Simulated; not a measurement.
Simulated. Plane-wave DFT: an element X is put into a periodic supercell of the crystal below and the atoms relax. X is one of the candidates, and is told by the neutral defect's formation energy over the elements (uncorrected), its moments where the run had spin, and its relaxed neighbours, eight at most.

```
cell
1.0
     6.2271   -1.5416    0.0062
     6.2271    1.5416    0.0062
    -1.3980    0.0000    5.7089
Ga O
4 6
Direct
  0.3415 0.3415 0.6858
  0.6585 0.6585 0.3142
  0.9101 0.9101 0.2053
  0.0899 0.0899 0.7947
  0.5040 0.5040 0.7433
  0.4960 0.4960 0.2567
  0.8263 0.8263 0.4357
  0.1737 0.1737 0.5643
  0.1635 0.1635 0.1092
  0.8365 0.8365 0.8908
```

- host atoms in supercell: 40
- functional: PBE
- wave cutoff: 420 eV
- k mesh: 2, 2, 2
- k shift: 0.5, 0.5, 0.5 mesh steps
- gaussian smearing: 0.02 eV
- start displacement: 0 angstrom
- electrons started on: no chosen atoms
- candidate elements: Ca, Sc, La, Eu, Yb, Lu
- found formation energy: -2.229 eV
- found largest move from host sites: 0.469 angstrom

| supercell vector | supercell times a (host cell vectors) | supercell times b (host cell vectors) | supercell times c (host cell vectors) |
| --- | --- | --- | --- |
| A | 0 | -1 | -1 |
| B | -2 | 1 | 0 |
| C | -2 | 2 | -1 |

```tsv
change element	change kind	change place a (host cell vectors)	change place b (host cell vectors)	change place c (host cell vectors)
X	on Ga	-2.6585	1.3415	-1.3142
```

| found neighbour element | found neighbour distance (angstrom) |
| --- | --- |
| O | 2.254 |
| O | 2.275 |
| O | 2.286 |
| O | 2.435 |
| O | 2.455 |
| O | 2.455 |
| O | 2.907 |

Q: Which element is X?

A: La.

Caveats: the supercell is small.

Timing: 4 timed runs behind this (inputs of 10 to 40 atoms) needed 5.6 to 80 s of wall time each, on 8 threads of Arm Neoverse V2. Among them: PBE single point (40 atoms), 5.6 s; PBE cell relaxation (10 atoms), 30 s; PBE relaxation (40 atoms), 80 s. Launch command: `dft run input.yaml --threads 8 --pin off --max-ram 16384MiB --backend cpu --events-out ev --progress --plain --runs-dir out`. The times give a sense of scale, and aren't a controlled comparison. The machines were shared, so the times are rough. The program was a development build.
